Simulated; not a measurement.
Level of theory: DFT PBE, scalar-relativistic, plane waves, PAW. All cells share a 420 eV cutoff and Γ-centred k meshes spaced at most about 0.3 Å⁻¹ (about 0.25 or finer for metals, 2π included). No spin polarisation.

These are static total energies at zero pressure.

Problem. Order these relaxed structures of SiC by energy, lowest first, with the energy over the lowest of them.
1.

```xyz
6
Lattice="3.0850 0.0000 0.0000 -1.5425 2.6717 0.0000 0.0000 0.0000 7.0616" Properties=species:S:1:pos:R:3 pbc="T T T"
Si   -0.7712    1.3358    1.1769
Si    0.7712    1.3358    5.8847
Si    1.5425    0.0000    3.5308
C     0.7712    1.3358    2.3539
C     1.5425    0.0000    0.0000
C    -0.7712    1.3358    4.7078
```

2.

```xyz
2
Lattice="0.0000 3.9136 2.6783 1.5510 0.0000 2.6783 1.5510 3.9136 0.0000" Properties=species:S:1:pos:R:3 pbc="T T T"
Si    1.5510    3.9136    3.5726
C     1.5510    3.9136    1.7840
```

3.

```xyz
8
Lattice="5.3229 0.0000 0.0000 0.0000 5.3229 0.0000 0.0000 0.0000 3.0926" Properties=species:S:1:pos:R:3 pbc="T T T"
Si    3.5961    3.5961    0.0000
Si    4.3883    0.9346    1.5463
Si    1.7268    1.7268    0.0000
Si    0.9346    4.3883    1.5463
C     4.3405    4.3405    1.5463
C     3.6439    1.6791    0.0000
C     0.9824    0.9824    1.5463
C     1.6791    3.6439    0.0000
```

4.

```xyz
8
Lattice="6.7705 0.0000 0.0000 0.0000 2.5189 2.4753 0.0000 -2.5189 2.4753" Properties=species:S:1:pos:R:3 pbc="T T T"
Si    2.4914   -1.6015    2.8072
Si    5.8767   -0.9173    2.8072
Si    0.8938    0.9173    2.8072
Si    4.2790    1.6015    2.8072
C     2.5120    1.5031    2.1433
C     5.8972    1.0157    2.1433
C     0.8732   -1.0157    2.1433
C     4.2585   -1.5031    2.1433
```

Solution. 3 (0 meV/atom), 2 (417 meV/atom), 1 (486 meV/atom), 4 (523 meV/atom). Forms: cell 3 P4_2/mnm; cell 2 Fmm2; cell 1 P6_222; cell 4 Aea2. Counting C atoms around Si (those within 1.25 times the shortest such distance or 1.15 times the sum of covalent radii): cell 3 has Si 4; cell 2 has Si 3; cell 1 has Si 4; cell 4 has Si 4. All come from invented guesses. Shaken at random and relaxed again, cell 1 came back. The lowest form computed isn't among them: it has space group P6_3mc (No. 186), 10.5 Å³/atom, is reached from a Materials Project cell and lies 80 meV/atom below the best shown.

Weakly bound directions are ill-defined at this level, which has no dispersion term (Fmm2), and this can change margins and order among such cells. Cells without such a test can be saddle points. Some types were kept out of the candidates beforehand, so the set may lack a known form.
